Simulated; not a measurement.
Set up this calculation, as the native input.

```
Task                : relaxation of cell and atoms
Functional          : PBEsol
Potentials or basis : built-in PAW
Cutoff              : 420 eV (not typed: the program's choice for these potentials)
k mesh              : 8 × 8 × 4
Occupations         : fermi-dirac, width 0.05 eV
Spin                : no spin polarisation
```

NbTe2:

```
Te Nb
1.0
     3.72046    0.00000    0.00000
    -1.86023    3.22202    0.00000
     0.00000    0.00000    7.14827
Te Nb
2 1
Direct
  0.33333 0.66667 0.25437
  0.66667 0.33333 0.74563
  0.00000 0.00000 0.00000
```

Measurements of this composition are mostly on another form, of space group No. 12.

The input as run:

input.yaml

```yaml
crystal:
  lattice:
    - [3.7204640793, 0.0, 0.0]
    - [-1.8602320396, 3.2220164065, 0.0]
    - [0.0, 0.0, 7.1482664684]
  atoms:
    - { symbol: Te, position: [0.3333333333, 0.6666666667, 0.25436777] }
    - { symbol: Te, position: [0.6666666667, 0.3333333333, 0.74563223] }
    - { symbol: Nb, position: [0.0, 0.0, 0.0] }
hamiltonian:
  xc: pbesol
  pseudopotentials: { kind: paw }
kpoints:
  mp_grid: { grid: [8, 8, 4] }
scf:
  occupations: { method: fermi_dirac, width: 0.05 }
output:
  forces: true
  stress: true
  eigenvalues: true
relax:
  f_tol: 0.01
  max_steps: 40
  cell: { stress_tol: 0.05 }
```

Potentials or basis: built-in PAW.

Run with:

```sh
$ dft run input.yaml --threads 2 --pin off --max-ram 5632MiB --backend cpu --events-out ev --progress --plain --runs-dir out
```

It gave:

```
Relaxed volume                         : 25.59 Å³/atom
Relaxed cell                           : a = 3.625 Å, b = 3.625 Å, c = 6.746 Å, α = 90.00°, β = 90.00°, γ = 120.00°
Space group after relaxing (to 0.05 Å) : P-3m1 (No. 164)
Energy gained by relaxing              : 29.7 meV/atom
Ionic steps                            : 7
Pressure after relaxing                : 0.0 GPa
Band gap on the k mesh                 : none (metal or under the smearing width)
```

Caveat: the plane-wave basis is chosen anew once the cell has moved, so the energies of steps on either side of that aren't comparable; this functional lacks dispersion, which binds the layers, so the pressure and a relaxed spacing across them are unreliable; the PAW data sets come from PBE, with cores solved anew for the run's functional, which leaves a small shift of forces and pressure.

Wall time 90 s on 2 threads of AMD EPYC (Zen 3) (shared host), peak memory 0.43 GiB.
